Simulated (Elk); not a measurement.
## LiH in Elk: convergence with k mesh

LiH:

```xyz
2
Lattice="0.0000 2.0368 2.0368 2.0368 0.0000 2.0368 2.0368 2.0368 0.0000" Properties=species:S:1:pos:R:3 pbc="T T T"
Li    0.0000    0.0000    0.0000
H     2.0368    2.0368    2.0368
```

- Program: Elk 11.2.3 (patched build)
- Task: convergence study
- Functional: PBE
- Potentials or basis: APW+lo
- rgkmax: 8
- k mesh: 2 × 2 × 2
- Occupations: fermi-dirac, width 0.05 eV
- Spin: no spin polarisation

These are the settings of the first run; the series varies k mesh, with any setting tied to it.

Hardware: 4 threads of Arm Neoverse V1, on a shared host.

Problem. The values tried are 2 × 2 × 2, 4 × 4 × 4, 6 × 6 × 6, 7 × 7 × 7, 9 × 9 × 9, 11 × 11 × 11, 13 × 13 × 13, 16 × 16 × 16, loosest first. From which on does the energy stay within 1 meV/atom of the tightest run that finished?

Solution. From 6 × 6 × 6 on.

| k mesh | energy less the tightest run, at zero smearing (meV/atom) | gap on the mesh (eV) | SCF cycles | CPU time (s) | peak memory (GiB) |
| --- | --- | --- | --- | --- | --- |
| 2 × 2 × 2 | 339.24 | 2.824 | 19 | 3.4 | 0.07 |
| 4 × 4 × 4 | 6.33 | 3.008 | 19 | 5.6 | 0.08 |
| 6 × 6 × 6 | 0.44 | 3.017 | 19 | 9 | 0.08 |
| 7 × 7 × 7 | 0.03 | 3.493 | 19 | 11 | 0.08 |
| 9 × 9 × 9 | 0.01 | 3.300 | 19 | 18 | 0.08 |
| 11 × 11 × 11 | 0.00 | 3.205 | 19 | 28 | 0.08 |
| 13 × 13 × 13 | 0.00 | 3.151 | 19 | 40 | 0.09 |
| 16 × 16 × 16 | 0.00 | 3.019 | 19 | 66 | 0.1 |

Not settled before the last step: the gap on the mesh (to 0.01 eV). Meshes of other sizes hit other points, so gaps and Fermi surfaces needn't settle smoothly. The tightest run that finished is the yardstick and may itself not be fully converged.
